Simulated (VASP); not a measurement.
The system is In2Ni3S2.

```xyz
7
Lattice="2.6888 1.5524 4.4940 -2.6888 1.5524 4.4940 0.0000 -3.1048 4.4940" Properties=species:S:1:pos:R:3 pbc="T T T"
In    0.0000    0.0000    6.7411
In    0.0000    0.0000    0.0000
Ni    1.3444    0.7762    2.2470
Ni   -1.3444    0.7762    2.2470
Ni    0.0000   -1.5524    2.2470
S     0.0000    0.0000    9.7487
S     0.0000    0.0000    3.7335
```

The cell is a database's computed one.

```yaml
Program: VASP 6.6.1
Task: relaxation of cell and atoms
Functional: PBEsol
Potentials_or_basis: VASP PAW PBE potentials, release 64 (In_d, Ni, S)
Cutoff: 600 eV
k_mesh: 8 × 8 × 8
Occupations: methfessel-paxton, width 0.1 eV
Spin: no spin polarisation
```

At the start: pressure -2.5 GPa; volume 16.08 Å³/atom.

Problem. Where does the relaxation end?

Solution. Over 10 steps the energy falls by 3.5 meV/atom and the volume is 15.63 Å³/atom (-2.8 %); space group R-3m (No. 166, to 0.05 Å).

The path:
| step | energy change (eV) | largest force (eV/Å) | pressure (GPa) | volume (Å³) |
| --- | --- | --- | --- | --- |
| 1 | 0.0000 | 0.0158 | -2.46 | 112.55 |
| 2 | -0.0088 | 0.5078 | 1.84 | 108.58 |
| 3 | -0.0178 | 0.2950 | 0.01 | 110.24 |
| 4 | -0.0237 | 0.1057 | 0.00 | 109.76 |
| 5 | -0.0245 | 0.0144 | -0.13 | 109.53 |
| 6 | -0.0245 | 0.0101 | -0.08 | 109.47 |
| 7 | -0.0245 | 0.0042 | -0.08 | 109.48 |
| 8 | -0.0246 | 0.0017 | -0.08 | 109.50 |
| 9 | -0.0246 | 0.0131 | 0.13 | 109.37 |
| 10 | -0.0246 | 0.0093 | 0.06 | 109.41 |

Final structure:
```
In Ni S
1.0
     2.65868    1.53499    4.46817
    -2.65868    1.53499    4.46817
     0.00000   -3.06998    4.46817
In Ni S
2 3 2
Direct
  0.50000 0.50000 0.50000
  0.00000 0.00000 0.00000
  0.50000 0.00000 0.00000
  0.00000 0.50000 0.00000
  0.00000 0.00000 0.50000
  0.72150 0.72150 0.72150
  0.27850 0.27850 0.27850
```

Caveat: the PAW data sets were made with another functional, which shifts forces and pressure a little; the run has no spin polarisation.

Timing: the PBEsol cell relaxation behind this (7 atoms in its input) took 14 min on 2 MPI ranks of AMD EPYC 9R45 (Zen 5). Command: `mpirun -np 2 vasp_std > vasp.out`. The host was shared with other jobs.
